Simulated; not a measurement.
# NiSe: moment against volume, part 2 of 2

At what volume does NiSe lose its moments? Methods of the runs shown: LAPW and crystal datasets. Companion runs by PAW are cited. Its runs: free moments (LAPW); volume scaled by 0.88 (LAPW and crystal datasets); volume scaled by 0.88, no spin polarisation (LAPW); volume scaled by 1.06 (LAPW); volume scaled by 1.06, no spin polarisation (LAPW); volume scaled by 1.2 (LAPW); volume scaled by 1.2, no spin polarisation (LAPW).

DFT LDA; a database cell (COD). «Crystal datasets» are all-electron PAW datasets made for this crystal.

## (8) Volume scaled by 1.2, LAPW

Contents of input.yaml:

```yaml
crystal:
  lattice:
    - [3.8907118194, 0.0, 0.0]
    - [-1.9453559097, 3.3694552744, 0.0]
    - [0.0, 0.0, 5.6918118283]
  atoms:
    - { symbol: Ni, position: [0.0, 0.0, 0.0], spin: 1.5 }
    - { symbol: Ni, position: [0.0, 0.0, 0.5], spin: 1.5 }
    - { symbol: Se, position: [0.3333333333, 0.6666666667, 0.25] }
    - { symbol: Se, position: [0.6666666667, 0.3333333333, 0.75] }
magnetization:
  spin_polarized: true
kpoints:
  mp_grid: { grid: [9, 9, 6] }
scf:
  occupations: { method: fermi_dirac, width: 0.05 }
hamiltonian:
  xc: lda
  pseudopotentials: { kind: all_electron, lapw: { basis_error: 0.001 } }
output:
  forces: true
  stress: true
  eigenvalues: false
  populations: true
```

Run with:

```bash
$ dft run input.yaml --threads 2 --pin off --max-ram 6144MiB --backend cpu --events-out ev --progress --plain --runs-dir out
```

Standard output, shortened:

```text
settings of this run that can trade accuracy for cost: output.eigenvalues: false. Do not mix this run's numbers with those of runs without the same settings; the input reference describes each key
Ni: projections on atomic orbitals take those of the free atom 1s2 2s2 2p6 3s2 3p6 3d8 4s2, of charge +0.00 (hamiltonian.pseudopotentials.projection_atoms)
Se: projections on atomic orbitals take those of the free atom 1s2 2s2 2p6 3s2 3p6 3d10 4s2 4p4, of charge +0.00 (hamiltonian.pseudopotentials.projection_atoms)
LAPW: plane waves up to 8.140 Å⁻¹, error target 1.0e-3 eV per atom; small_component_spin mean_spin; Ni in spheres of 1.358 Å, 18 of its electrons in bands, Dirac shells []; Se in spheres of 1.301 Å, 24 of its electrons in bands, Dirac shells []
[...]
Pseudopotentials: kind: all_electron
Pseudopotential: Ni, LAPW, valence charge 18, Koelling and Harmon's equation, gaussian nucleus
Pseudopotential: Se, LAPW, valence charge 24, Koelling and Harmon's equation, gaussian nucleus
Functional definition: SPW92
[...]
WARN: the starting moments were not kept: the SCF closed with an absolute magnetisation of 8.6e-6 μB, where they sum to 3 μB in size (2 sites). That is at most 0.1 of that sum. Measured as dr2_m measures the in/out step, that magnetisation stands 5.0e-12 eV from none, at or under the [...]
Free energy (F): -214712.898478 eV
[...]
E sigma→0 (E₀):  -214712.882777 eV
Entropy (-TS):   -0.031402 eV (-7.851 meV/atom)
Fermi energy:    10.704819 eV
[...]
--- Forces (eV/Å), atoms counted from 1 ---
  atom   1  Ni     0.00000000     0.00000000     0.00000000
  atom   2  Ni     0.00000000    -0.00000000     0.00000000
  atom   3  Se    -0.00000000     0.00000000    -0.00000000
  atom   4  Se     0.00000000     0.00000000     0.00000000
[...]
--- Stress (GPa, compression-positive) ---
      -20.278993       0.000000       0.000000
        0.000000     -20.278993      -0.000000
        0.000000      -0.000000     -22.412683
  P = ⅓ Tr σ = -20.9902 GPa (-209.902 kbar)
--- Löwdin populations: 4 sites ---
  site symbol       q [e]    m [muB]
     0     Ni     27.4456     0.0000
     1     Ni     27.4456     0.0000
     2     Se     34.3718     0.0000
     3     Se     34.3718     0.0000
  spilling = 0.002945 (of n_electrons = 124.000000)
settings of this run that can trade accuracy for cost: output.eigenvalues: false. Do not mix this run's numbers with those of runs without the same settings; the input reference describes each key
```

Wall time 18 s (2 threads of AMD EPYC 9R45 (Zen 5), shared host); peak memory 0.83 GiB.

Result: total moment 0.00 μB; site moments Ni1 0.00, Ni2 0.00, Se3 0.00, Se4 0.00 μB; pressure -20.99 GPa.

## (9) Volume scaled by 1.2, no spin polarisation, LAPW

Edit input.yaml of step 8 so:

```diff
@@ -6,8 +6,6 @@
   atoms:
-    - { symbol: Ni, position: [0.0, 0.0, 0.0], spin: 1.5 }
-    - { symbol: Ni, position: [0.0, 0.0, 0.5], spin: 1.5 }
+    - { symbol: Ni, position: [0.0, 0.0, 0.0] }
+    - { symbol: Ni, position: [0.0, 0.0, 0.5] }
     - { symbol: Se, position: [0.3333333333, 0.6666666667, 0.25] }
     - { symbol: Se, position: [0.6666666667, 0.3333333333, 0.75] }
-magnetization:
-  spin_polarized: true
 kpoints:
@@ -23,2 +21 @@
   eigenvalues: false
-  populations: true
```

Run with:

```bash
$ dft run input.yaml --threads 2 --pin off --max-ram 6144MiB --backend cpu --events-out ev --progress --plain --runs-dir out
```

Standard output, shortened:

```text
settings of this run that can trade accuracy for cost: output.eigenvalues: false. Do not mix this run's numbers with those of runs without the same settings; the input reference describes each key
LAPW: plane waves up to 8.140 Å⁻¹, error target 1.0e-3 eV per atom; small_component_spin mean_spin; Ni in spheres of 1.358 Å, 18 of its electrons in bands, Dirac shells []; Se in spheres of 1.301 Å, 24 of its electrons in bands, Dirac shells []
[...]
Pseudopotentials: kind: all_electron
Pseudopotential: Ni, LAPW, valence charge 18, Koelling and Harmon's equation, gaussian nucleus
Pseudopotential: Se, LAPW, valence charge 24, Koelling and Harmon's equation, gaussian nucleus
Functional definition: SPW92
[...]
Crystal: 4 atoms, lattice volume = 74.617 Å³
Basis set: ecut = 252.4224509556953 eV, 663 PW (Γ), exchange–correlation at level 2
[...]
SCF iter   9: F=-214712.898497 eV  HF=-214712.898497 eV  |F-HF|=9.20e-9  |Δ(HF+E_count)|=   1.69e-8  Δρ=1.49e-6  dr2=2.80e-9  ethr=9.33e-11  ⟨swp⟩=2.0  Hψ=7157  notcnv=0
[...]
SCF converged after 9 iterations
Free energy (F): -214712.898497 eV
[...]
E sigma→0 (E₀):  -214712.882796 eV
Entropy (-TS):   -0.031401 eV (-7.850 meV/atom)
Fermi energy:    10.704804 eV
[...]
--- Forces (eV/Å), atoms counted from 1 ---
  atom   1  Ni    -0.00000000    -0.00000000     0.00000000
  atom   2  Ni     0.00000000     0.00000000     0.00000000
  atom   3  Se    -0.00000000     0.00000000    -0.00000000
  atom   4  Se     0.00000000    -0.00000000     0.00000000
[...]
--- Stress (GPa, compression-positive) ---
      -20.279007       0.000000       0.000000
        0.000000     -20.279007      -0.000000
        0.000000      -0.000000     -22.412639
  P = ⅓ Tr σ = -20.9902 GPa (-209.902 kbar)
settings of this run that can trade accuracy for cost: output.eigenvalues: false. Do not mix this run's numbers with those of runs without the same settings; the input reference describes each key
```

Wall time 6.2 s (2 threads of AMD EPYC 9R45 (Zen 5), shared host); peak memory 0.59 GiB.

In short: pressure -20.99 GPa.

## (10) All runs together

Rows by PAW come from runs of the same series that aren't printed here.

```
          method  volume ×          start  largest site moment (μB)  total moment (μB)  pressure (GPa)  gain by magnetism (meV/atom)
            LAPW      0.88        no spin                         –                  –             7.6                             –
            LAPW      0.88        moments                      0.00               0.00             7.6                           0.0
            LAPW         1        moments                      0.00               0.00           -10.1                             –
            LAPW      1.06        no spin                         –                  –           -15.0                             –
            LAPW      1.06        moments                      0.00               0.00           -15.0                           0.0
            LAPW       1.2        no spin                         –                  –           -21.0                             –
            LAPW       1.2        moments                      0.00               0.00           -21.0                           0.0
             PAW       0.7        no spin                         –                  –            78.5                             –
             PAW       0.7        moments                      0.00               0.00            78.5                           0.0
             PAW      0.76        no spin                         –                  –            45.3                             –
             PAW      0.76        moments                      0.00               0.00            45.3                           0.0
             PAW      0.76  small moments                      0.00               0.00            45.3                           0.0
             PAW      0.82        no spin                         –                  –            22.9                             –
             PAW      0.82        moments                      0.00               0.00            22.9                           0.0
             PAW      0.88        no spin                         –                  –             7.6                             –
             PAW      0.88        moments                      0.00               0.00             7.6                           0.0
             PAW      0.94        no spin                         –                  –            -2.9                             –
             PAW      0.94        moments                      0.00               0.00            -2.9                           0.0
             PAW      0.94  small moments                      0.00               0.00            -2.9                           0.0
             PAW         1        no spin                         –                  –           -10.1                             –
             PAW         1        moments                      0.00               0.00           -10.1                           0.0
             PAW      1.06        no spin                         –                  –           -15.0                             –
             PAW      1.06        moments                      0.00               0.00           -15.0                           0.0
             PAW      1.12        no spin                         –                  –           -18.3                             –
             PAW      1.12        moments                      0.00               0.00           -18.3                           0.0
             PAW       1.2        no spin                         –                  –           -21.0                             –
             PAW       1.2        moments                      0.00               0.00           -21.0                           0.0
             PAW       1.2  small moments                      0.00               0.00           -21.0                           0.0
crystal datasets      0.88        moments                      0.00               0.00             7.6                             –
```

## (11) Summary of results

What follows sums up all 2 parts.

```
                 quantity    value
total moment at 0.7 (PAW)  0.00 μB
  total moment at 1 (PAW)  0.00 μB
total moment at 1.2 (PAW)  0.00 μB
```

By PAW the cell keeps no net moment at any of these volumes.
